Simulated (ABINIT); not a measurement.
# PdAu (R-3m) in ABINIT: equation of state

How stiff is PdAu in PBE, and what volume does it want? The cell is scaled to several volumes.

Program: ABINIT 10.8.3 (patched build). These are calculated values, not measurements. Logs are shortened: lines on timing, memory, paths and dates and some standing lists are left out, and cuts for length are marked. The log counts tension as positive stress, the text compression.

### 1 The structure

The structure is trigonal, space group R-3m (No. 166). The conventional cell has a = 2.852 Å, b = 2.852 Å, c = 13.836 Å, α = 90.00°, β = 90.00°, γ = 120.00°. Around Au (site symmetry -3m) lie 6 Pd at 2.83 Å and 6 Au at 2.85 Å. Pd (site symmetry -3m) is surrounded by 6 Au at 2.83 Å and 6 Pd at 2.85 Å.

The cell comes from a database or a generator and needn't be the stable form of this composition.

### 2 Equation of state, PBE

Contents of run.abi:

```
ndtset 7
getwfk -1
scalecart1 3*0.9795861087
scalecart2 3*0.9864848297
scalecart3 3*0.9932883884
scalecart4 3*1.0000000000
scalecart5 3*1.0066227096
scalecart6 3*1.0131594038
scalecart7 3*1.0196128224

pp_dirpath "./"
pseudos "Au.GGA_PBE-JTH.xml, Pd.GGA_PBE-JTH.xml"

acell 4.8970860426 4.8970860426 4.8970860426 Angstrom
rprim
     0.2912397956     0.1681473744     0.9417567849
    -0.2912397956     0.1681473744     0.9417567849
     0.0000000000    -0.3362947487     0.9417567849
ntypat 2
znucl 79 46
natom 2
typat 1 2
xred
     0.0000000000     0.0000000000     0.0000000000
     0.5000000000     0.5000000000     0.5000000000

ecut 22.0
pawecutdg 44.0
pawxcdev 0

kptopt 1
ngkpt 11 11 11
nshiftk 1
shiftk 0.0 0.0 0.0

ixc 11

nband 19
occopt 3
tsmear 0.00183747

nstep 100
tolvrs 1.0e-9

iomode 3
prtwf 1
prtden 0
prteig 0
prtebands 0
enunit 2
```

Potentials or basis: JTH PAW PBE v2.0.

Command:

```bash
$ abinit run.abi > log 2>&1
```

run.abo:

```text
.Version 10.8.3 of ABINIT
 DATASET    1 : space group R-3 m (#166); Bravais hR (rhombohedral)
================================================================================
 Values of the parameters that define the memory need for DATASET  1.
     intxc =       0    ionmov =       0      iscf =      17    lmnmax =      18
     lnmax =       6     mgfft =      40  mpssoang =       3    mqgrid =    3001
     natom =       2  nloc_mem =       2    nspden =       1   nspinor =       1
    nsppol =       1      nsym =      12    n1xccc =       1    ntypat =       2
    occopt =       3   xclevel =       2
       mpw =        1044          nfft =       64000          nkpt =         146
 PAW method is used; the additional fine FFT grid is defined by:
   mgfftf=        60    nfftf =    216000
================================================================================
================================================================================
[... 71 lines left out ...]
 DATASET    7 : space group R-3 m (#166); Bravais hR (rhombohedral)
================================================================================
 Values of the parameters that define the memory need for DATASET  7.
     intxc =       0    ionmov =       0      iscf =      17    lmnmax =      18
     lnmax =       6     mgfft =      40  mpssoang =       3    mqgrid =    3001
     natom =       2  nloc_mem =       2    nspden =       1   nspinor =       1
    nsppol =       1      nsym =      12    n1xccc =       1    ntypat =       2
    occopt =       3   xclevel =       2
       mpw =        1159          nfft =       64000          nkpt =         146
 PAW method is used; the additional fine FFT grid is defined by:
   mgfftf=        60    nfftf =    216000
================================================================================
================================================================================

--------------------------------------------------------------------------------
------------- Echo of variables that govern the present computation ------------
--------------------------------------------------------------------------------
 -outvars: echo values of preprocessed input variables --------
            acell      9.2541514355E+00  9.2541514355E+00  9.2541514355E+00 Bohr
              amu      1.96966540E+02  1.06420000E+02
             ecut      2.20000000E+01 Hartree
           enunit           2
           getwfk          -1
                       outvar_i_n : Printing only first  50 k-points.
              ixc          11
           jdtset        1    2    3    4    5    6    7
                       outvar_i_n : Printing only first  50 k-points.
         kptrlatt       11    0    0      0   11    0      0    0   11
          kptrlen1     5.80834786E+01
          kptrlen2     5.84925307E+01
          kptrlen3     5.88959402E+01
          kptrlen4     5.92938978E+01
          kptrlen5     5.96865841E+01
          kptrlen6     6.00741701E+01
          kptrlen7     6.04568185E+01
            natom           2
            nband          19
           ndtset           7
            ngfft          40      40      40
          ngfftdg          60      60      60
             nkpt         146
            nstep         100
             nsym          12
           ntypat           2
                       prtocc : prtvol=0, do not print more k-points.
           occopt           3
        pawecutdg      4.40000000E+01 Hartree
         pawxcdev           0
           prtden           0
        prtebands           0
           prteig           0
            rprim1     2.8529445807E-01  1.6471483218E-01  9.2253186426E-01
                      -2.8529445807E-01  1.6471483218E-01  9.2253186426E-01
                       0.0000000000E+00 -3.2942966426E-01  9.2253186426E-01
            rprim2     2.8730364016E-01  1.6587483400E-01  9.2902878157E-01
                      -2.8730364016E-01  1.6587483400E-01  9.2902878157E-01
                       0.0000000000E+00 -3.3174966790E-01  9.2902878157E-01
            rprim3     2.8928510721E-01  1.6701883453E-01  9.3543607914E-01
                      -2.8928510721E-01  1.6701883453E-01  9.3543607914E-01
                       0.0000000000E+00 -3.3403766896E-01  9.3543607914E-01
            rprim4     2.9123979560E-01  1.6814737440E-01  9.4175678490E-01
                      -2.9123979560E-01  1.6814737440E-01  9.4175678490E-01
                       0.0000000000E+00 -3.3629474870E-01  9.4175678490E-01
            rprim5     2.9316859219E-01  1.6926096563E-01  9.4799376660E-01
                      -2.9316859219E-01  1.6926096563E-01  9.4799376660E-01
                       0.0000000000E+00 -3.3852193116E-01  9.4799376660E-01
[... 22 lines left out ...]
           xangst6     0.0000000000E+00  0.0000000000E+00  0.0000000000E+00
                      -4.2925685816E-17  2.4807649728E-10  7.0088300814E+00
           xangst7     0.0000000000E+00  0.0000000000E+00  0.0000000000E+00
                       3.6776702807E-17  2.4965670033E-10  7.0534735148E+00
            xcart1     0.0000000000E+00  0.0000000000E+00  0.0000000000E+00
                       7.1071828278E-17  4.5326209452E-10  1.2805874364E+01
            xcart2     0.0000000000E+00  0.0000000000E+00  0.0000000000E+00
                      -7.3136096519E-17  4.5645366043E-10  1.2896059549E+01
            xcart3     0.0000000000E+00  0.0000000000E+00  0.0000000000E+00
                      -7.5171889841E-17  4.5960198279E-10  1.2985000702E+01
            xcart4     0.0000000000E+00  0.0000000000E+00  0.0000000000E+00
                       7.7180170314E-17  4.6270774855E-10  1.3072739854E+01
            xcart5     0.0000000000E+00  0.0000000000E+00  0.0000000000E+00
                       0.0000000000E+00  4.6577208757E-10  1.3159316814E+01
            xcart6     0.0000000000E+00  0.0000000000E+00  0.0000000000E+00
                      -8.1117789958E-17  4.6879663813E-10  1.3244769317E+01
            xcart7     0.0000000000E+00  0.0000000000E+00  0.0000000000E+00
                       6.9497896118E-17  4.7178278912E-10  1.3329133179E+01
             xred      0.0000000000E+00  0.0000000000E+00  0.0000000000E+00
                       5.0000000000E-01  5.0000000000E-01  5.0000000000E-01
            znucl       79.00000   46.00000

================================================================================

 chkinp: Checking input parameters for consistency, jdtset=   1.

 chkinp: Checking input parameters for consistency, jdtset=   2.
[... 40 lines left out ...]
 getcut: wavevector=  0.0000  0.0000  0.0000  ngfft=  60  60  60
         ecut(hartree)=     44.000   => boxcut(ratio)=   2.21661

 getcut : COMMENT -
  Note that boxcut > 2.2 ; recall that boxcut=Gcut(box)/Gcut(sphere) = 2
  is sufficient for exact treatment of convolution.
  Such a large boxcut is a waste : you could raise ecut
  e.g. ecut=   54.046907 Hartrees makes boxcut=2

--- Pseudopotential description ------------------------------------------------
- pspini: atom type   1  psp file is ./Au.GGA_PBE-JTH.xml
 Pseudopotential format is: paw10
 basis_size (lnmax)=  6 (lmn_size= 18), orbitals=   0   0   1   1   2   2
 Spheres core radius: rc_sph= 2.50869560
 Shapefunction is SIN type: shapef(r)=[sin(pi*r/rshp)/(pi*r/rshp)]**2
 Radius for shape functions =  2.26305713
 Compensation charge density is not taken into account in XC energy/potential

- pspini: atom type   2  psp file is ./Pd.GGA_PBE-JTH.xml
 Pseudopotential format is: paw10
 basis_size (lnmax)=  6 (lmn_size= 18), orbitals=   0   0   1   1   2   2
 Spheres core radius: rc_sph= 2.51164926
 Shapefunction is SIN type: shapef(r)=[sin(pi*r/rshp)/(pi*r/rshp)]**2
 Radius for shape functions =  2.51164926
 Compensation charge density is not taken into account in XC energy/potential

   2.34138489E+03                                ecore*ucvol(ha*bohr**3)
--------------------------------------------------------------------------------

================================================================================

--- !BeginCycle
iteration_state: {dtset: 1, }
solver: {iscf: 17, nstep: 100, nline: 4, wfoptalg: 10, }
tolerances: {tolvrs: 1.00E-09, }
...
[... 200 lines left out ...]
 getcut: wavevector=  0.0000  0.0000  0.0000  ngfft=  60  60  60
         ecut(hartree)=     44.000   => boxcut(ratio)=   2.20111

 getcut : COMMENT -
  Note that boxcut > 2.2 ; recall that boxcut=Gcut(box)/Gcut(sphere) = 2
  is sufficient for exact treatment of convolution.
  Such a large boxcut is a waste : you could raise ecut
  e.g. ecut=   53.293625 Hartrees makes boxcut=2

--------------------------------------------------------------------------------

-inwffil : will read wavefunctions from disk file runo_DS1_WFK.nc

================================================================================
[... 1191 lines left out ...]
-Cartesian components of stress tensor (GPa)         [Pressure= -5.0951E+00 GPa]
- sigma(1 1)=  4.97333809E+00  sigma(3 2)= -4.52968322E-08
- sigma(2 2)=  4.97333842E+00  sigma(3 1)=  0.00000000E+00
- sigma(3 3)=  5.33864699E+00  sigma(2 1)=  0.00000000E+00

== END DATASET(S) ==============================================================
================================================================================

 -outvars: echo values of variables after computation  --------
            acell      9.2541514355E+00  9.2541514355E+00  9.2541514355E+00 Bohr
           etotal1    -1.6297633887E+02
           etotal2    -1.6297841242E+02
           etotal3    -1.6297980843E+02
           etotal4    -1.6298061276E+02
           etotal5    -1.6298089664E+02
           etotal6    -1.6298072471E+02
           etotal7    -1.6298015481E+02
            fcart1    -0.0000000000E+00 -0.0000000000E+00 -0.0000000000E+00
                      -0.0000000000E+00 -0.0000000000E+00 -0.0000000000E+00
            fcart2    -0.0000000000E+00 -0.0000000000E+00 -0.0000000000E+00
                      -0.0000000000E+00 -0.0000000000E+00 -0.0000000000E+00
            fcart3    -0.0000000000E+00 -0.0000000000E+00 -0.0000000000E+00
                      -0.0000000000E+00 -0.0000000000E+00 -0.0000000000E+00
            fcart4    -0.0000000000E+00 -0.0000000000E+00 -0.0000000000E+00
                      -0.0000000000E+00 -0.0000000000E+00 -0.0000000000E+00
            fcart5    -0.0000000000E+00 -0.0000000000E+00 -0.0000000000E+00
                      -0.0000000000E+00 -0.0000000000E+00 -0.0000000000E+00
[... 38 lines left out ...]
                      -1.5396080318E-12  0.0000000000E+00  0.0000000000E+00
           xangst1     0.0000000000E+00  0.0000000000E+00  0.0000000000E+00
                       3.7609591836E-17  2.3985597083E-10  6.7765768745E+00
           xangst2     0.0000000000E+00  0.0000000000E+00  0.0000000000E+00
                      -3.8701955546E-17  2.4154487477E-10  6.8243008191E+00
           xangst3     0.0000000000E+00  0.0000000000E+00  0.0000000000E+00
                      -3.9779250978E-17  2.4321089521E-10  6.8713664503E+00
           xangst4     0.0000000000E+00  0.0000000000E+00  0.0000000000E+00
                       4.0841987236E-17  2.4485439567E-10  6.9177960103E+00
           xangst5     0.0000000000E+00  0.0000000000E+00  0.0000000000E+00
                       0.0000000000E+00  2.4647597405E-10  6.9636105643E+00
           xangst6     0.0000000000E+00  0.0000000000E+00  0.0000000000E+00
                      -4.2925685816E-17  2.4807649728E-10  7.0088300814E+00
           xangst7     0.0000000000E+00  0.0000000000E+00  0.0000000000E+00
                       3.6776702807E-17  2.4965670033E-10  7.0534735148E+00
             xred      0.0000000000E+00  0.0000000000E+00  0.0000000000E+00
                       5.0000000000E-01  5.0000000000E-01  5.0000000000E-01
 Calculation completed.
```

Wall time 25 min (1 thread of Intel Xeon 6975P-C (Granite Rapids), shared host); peak memory 0.35 GiB.

What came out:

```yaml
Equilibrium_volume: 16.61 Å³/atom
Bulk_modulus_at_fixed_shape_and_positions: 154 GPa
Pressure_derivative_of_the_bulk_modulus: 5.8
```

Energy against volume, from the lowest point:
```csv
volume (Å³/atom),energy (meV/atom)
15.274,62.01
15.599,33.80
15.924,14.81
16.249,3.86
16.573,0.00
16.898,2.34
17.223,10.09
```

Caveat: pressures at fixed basis lie under the slope of the energies; the cell was scaled at fixed shape and fractional positions, which overstates the stiffness of a crystal with free parameters, most of all of layers and chains.
